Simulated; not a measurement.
**Strain response of YMg**

These are results of DFT PBE, scalar-relativistic, plane waves, PAW, not measurements. Run with 420 eV cutoff, 12×12×12 k-mesh, Gaussian smearing of 0.10 eV, no spin polarisation.

Reference structure (relaxed):

```xyz
2
Lattice="3.8031 0.0000 0.0000 0.0000 3.8031 0.0000 0.0000 0.0000 3.8031" Properties=species:S:1:pos:R:3 pbc="T T T"
Y     1.9016    1.9016    1.9016
Mg    0.0000    0.0000    0.0000
```

Deformation: all cell vectors scaled alike, the atoms relaxed, all within the symmetry that the strain leaves. Energies are extrapolated to zero smearing.

```csv
strain (%),ΔE (meV/atom),a (Å),b (Å),c (Å)
-6.0,133.1,3.575,3.575,3.575
-4.0,56.8,3.651,3.651,3.651
-2.0,13.6,3.727,3.727,3.727
+0.0,0.0,3.803,3.803,3.803
+2.0,12.3,3.879,3.879,3.879
+4.0,47.1,3.955,3.955,3.955
+6.0,101.0,4.031,4.031,4.031
```

(1) What stiffness (1/V) d²E/dε² at zero strain does a cubic fit over all points give?

## Answers

(1) A cubic fit gives (1/V) d²E/dε² = 379 GPa at zero strain (nine times the bulk modulus at fixed shape).

Timing: 7 of the runs behind this (PBE single point; inputs of 2 atoms) needed 1.8 to 4.3 s of wall time each (median 2.2 s), on one thread (processor not recorded). The program was a development build.
